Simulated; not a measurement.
# Two states of ZrVF₆

```
F Zr V
1.0
     4.10344    4.10344    8.20687
     8.20687    4.10344    4.10344
     4.10344    8.20687    4.10344
F Zr V
12 2 2
Direct
  0.37712 0.37712 0.86862
  0.87713 0.87713 0.36862
  0.12287 0.63138 0.12287
  0.62287 0.13137 0.62287
  0.12287 0.12287 0.63138
  0.62287 0.62287 0.13137
  0.37712 0.86862 0.37712
  0.87713 0.36862 0.87713
  0.36862 0.87713 0.87713
  0.86862 0.37712 0.37712
  0.13137 0.62287 0.62287
  0.63138 0.12287 0.12287
  0.00000 0.00000 0.00000
  0.50000 0.50000 0.50000
  0.25000 0.25000 0.25000
  0.75000 0.75000 0.75000
```

Method: PBE; PAW, plane waves to 420 eV, 4×4×4 Γ-centred mesh, fermi-dirac occupations (width 0.1 eV), atoms fixed.

State A: V15 up, V16 up (collinear spin). State B: V15 down, V16 up (collinear spin).

Problem. Compare the two self-consistent states.

Solution. State B is lower by 1.0 meV an atom at zero smearing.

| state | free energy (meV/atom) | largest moment in a small sphere (μB) | net moment (μB/cell) | gap on mesh (eV) | pressure (GPa) | largest force (eV/Å) |
| --- | --- | --- | --- | --- | --- | --- |
| A | 1.0 | 2.20 | 6.00 | 1.36 | 0.5 | 0.40 |
| B | 0.0 | 2.20 | 0.00 | 1.52 | 0.4 | 0.42 |

Origin: a database entry at a rescaled volume.

Of two timed runs behind this (inputs of 16 atoms), the shorter needed 75 s of wall time and the longer 2.7 min, on 2 threads (processor not recorded). The program was a development build.
